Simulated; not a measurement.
Crystal: CuO (Tenorite).

```
CELL_PARAMETERS angstrom
2.34185 -1.71130 0.00000
2.34185 1.71130 0.00000
-0.85003 0.00000 5.05787
ATOMIC_POSITIONS crystal
Cu 0.50000 0.00000 0.50000
Cu 0.00000 0.50000 0.00000
O 0.41840 0.58160 0.75000
O 0.58160 0.41840 0.25000
```

```yaml
Program: an electronic-structure code
Task: relaxation of cell and atoms
Functional: r2SCAN
Potentials_or_basis: built-in PAW
Cutoff: "500 eV (not typed: the program's choice for these potentials)"
k_mesh: 10 × 10 × 5
Occupations: fermi-dirac, width 0.05 eV
Spin: no spin polarisation
Hubbard_terms: Cu d U = 4 eV
```

At the start: volume 10.13 Å³/atom.

How do energy, volume and symmetry change on relaxing?

It ends after 15 steps and the volume is 10.85 Å³/atom (+7.1 %); space group Cccm (No. 66, to 0.05 Å).

The path:
| step | energy change (eV) | largest force (eV/Å) | volume (Å³) |
| --- | --- | --- | --- |
| 1 | 0.0000 | 0.1877 | 40.54 |
| 2 | -0.0076 | 0.1610 | 40.86 |
| 3 | -0.0212 | 0.1266 | 41.32 |
| 4 | -0.0315 | 0.0511 | 42.52 |
| 5 | -0.0397 | 0.0278 | 42.79 |
| 6 | -0.0433 | 0.0021 | 42.96 |
| 7 | -0.0436 | 0.0013 | 43.02 |
| 8 | -0.0437 | 0.0008 | 43.06 |
| 9 | -0.0437 | 0.0008 | 43.11 |
| 10 | -0.0507 | 0.0006 | 43.11 |
| 11 | -0.0516 | 0.0180 | 43.61 |
| 12 | -0.0536 | 0.0005 | 43.38 |
| 13 | -0.0537 | 0.0001 | 43.39 |
| 14 | -0.0538 | 0.0000 | 43.40 |
| 15 | -0.0543 | 0.0001 | 43.40 |

Final structure:
```
Cu O
1.0
     2.06010   -2.04206    0.15593
     2.06010    2.04206    0.15593
    -0.41098    0.00000    5.12742
Cu O
2 2
Direct
  0.50000 0.00000 0.50000
  0.00000 0.50000 0.00000
  0.49867 0.50133 0.75000
  0.50133 0.49867 0.25000
```

Caveat: the plane-wave basis is chosen anew once the cell has moved, so the energies of steps on either side of that aren't comparable; the run has no spin polarisation; U without spin polarisation on a metal has little footing; the PAW data sets come from PBE, with cores solved anew for the run's functional, which leaves a small shift of forces and pressure.

The r2SCAN+U cell relaxation behind this (4 atoms in its input) took 3.6 min (wall time) on 2 threads of Arm Neoverse V2, with a peak memory of 0.69 GiB. Command: `dft run input.yaml --threads 2 --pin off --max-ram 5632MiB --backend cpu --events-out ev --progress --plain --runs-dir out`. The host was shared, so the time is rough. The program was a development build.
